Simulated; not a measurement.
**P across functionals**

```xyz
1
Lattice="4.2729 0.0000 0.0000 0.0000 4.2729 0.0000 0.0000 0.0000 4.3780" Properties=species:S:1:pos:R:3 pbc="T T T"
P     0.0000    0.0000    0.0000
```

The geometry is COD entry 1534547, unchecked; take it as a test cell.

One fixed cell is solved with several functionals by all-electron LAPW, scalar-relativistically. A positive pressure means that the functional wants a larger cell.

Sampling and basis: a Γ-centred 10×10×9 k mesh, Fermi–Dirac smearing of 0.08 eV, basis error target 0.25 meV/atom, no spin polarisation.

Task: Order the settings by the pressure that they give at this fixed cell, lowest first.
A. PBEsol
B. PBE
C. r²SCAN
D. LDA

Result: D (-4.05 GPa), C (-3.91 GPa), A (-3.78 GPa), B (-3.52 GPa).

| setting | P (GPa) | lowest level at Γ above −25 eV, from the valence-band top or, without a gap, the Fermi level (eV) |
| --- | --- | --- |
| PBE | -3.52 | -8.76 |
| LDA | -4.05 | -8.72 |
| PBEsol | -3.78 | -8.74 |
| r²SCAN | -3.91 | -9.19 |

Timing: 4 timed runs behind this took 4.7 to 7.3 s of wall time each, on one thread of Arm Neoverse V1 (where recorded). Some hosts were shared, so the times are rough. The program was a development build.
